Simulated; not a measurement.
# GaP: from supercell energies to defect levels (H interstitial)

Level of theory: DFT PBE, scalar-relativistic, plane waves, PAW. Run with 420 eV cutoff, 3×3×3 k-mesh, Gaussian smearing of 0.01 eV, collinear spin in charge 0 alone.

Host crystal, relaxed:

```
Ga P
1.0
     0.00000    2.75256    2.75256
     2.75256    0.00000    2.75256
     2.75256    2.75256    0.00000
Ga P
1 1
Direct
  0.00000 0.00000 0.00000
  0.25000 0.25000 0.25000
```

The H interstitial was set at (0.500, 0.500, 0.500) of the host cell, in a supercell of 16 sites (334 Å³), relaxed at fixed cell in each charge q. The host's Kohn–Sham gap is 1.58 eV and its static dielectric constant 12.9 (mean). For each charge: the supercell's free energy over the neutral one with q electrons exchanged at the valence band top, F(q) − F(0) + qE_v; the image-charge term; and the term that aligns the potential far from the defect with the host's.

```
 q F(q) − F(0) + qE_v (eV) image charge (eV) alignment (eV)
+1                    0.030              0.233          -0.082
 0                    0.000              0.000           0.000
-1                    1.016              0.233          -0.111
```

**Question.** Add the terms and find the levels between neighbouring charges, ε(q/q′) = [A(q′) − A(q)]/(q − q′), with and without the two corrections.

**Answer.** A(q): 0.181 eV for +1, 0.000 eV for 0, 1.138 eV for -1.
```csv
level,corrected (eV over E_v),uncorrected (eV)
(+1/0),-0.18,-0.03
(0/-1),1.14,1.02
```

As a check, a point charge in a simple cubic cell of this volume has q²αe²/(2εL) = 0.229 q² eV (e² = 14.40 eV Å, α = 2.837, L = 6.94 Å); the shape of the real cell can change it somewhat. The term grows as q², so it pushes donor levels down and acceptor levels up. The program doubts the alignment for q = +1, -1, so levels beside it are uncertain by about that term.

**Question.** Which of these charges is lowest with the Fermi level at the valence band top, at mid-gap and at the conduction band bottom?

**Answer.** The line A(q) + qE_F that lies lowest gives the charge: 0 at E_F = 0.00 eV, 0 at E_F = 0.79 eV, -1 at E_F = 1.58 eV. (+1/0) falls outside this Kohn–Sham gap, so the change of charge isn't reached within it; the real gap is usually wider and may hold a localised level, while a level that comes from a carrier in the host's bands only marks the band edge and moves with it. In charge +1, 0 the cell has partly filled levels, from a carrier spread over the host's bands, a defect level that the small cell broadens into a band, or a degenerate defect level that the symmetric start can't split, so the levels beside it are doubtful. In charge +1 the extra carrier may sit in the host's bands, sampled away from their edge; a term of -0.18 eV would put the level beside it at that edge (it also undoes corrections that don't apply to a spread carrier) and isn't included above. Charges beyond those computed could lie lower near the band edges.

**Question.** The neutral defect forms at 2.11 eV with atoms taken from and returned to the elements. What are the formation energies at those three Fermi levels, and what share of sites would hold the defect at 1200 K with E_F at mid-gap, if the host still stood at that temperature?

**Answer.** E_f = E_f(0) + A(q) + qE_F = 2.11, 2.11, 1.66 eV. In the dilute limit the share is exp(−E_f/k_BT) = exp(−2.105/0.1034) = 1.4×10⁻⁹, leaving out degeneracy and vibrational entropy. This is the H-rich limit; a poorer supply of H, or a competing compound of it, raises E_f. The small cell and the narrow Kohn–Sham gap leave errors of tenths of an eV or more, which change the share by orders of magnitude.

Run times: 7 of the runs behind this (inputs of 2 to 17 atoms) took 2 to 28 s of wall time each (median 6.1 s), on 1 to 4 threads of Intel Xeon 6975P-C (Granite Rapids), where recorded. Among them: PBE single point (16 atoms), 2 s on 4 threads; PBE relaxation (3 runs, 17 atoms), 6.1 to 14 s each on 4 threads. The times give a sense of scale, and aren't a controlled comparison. Some machines were shared, and the program was a development build.
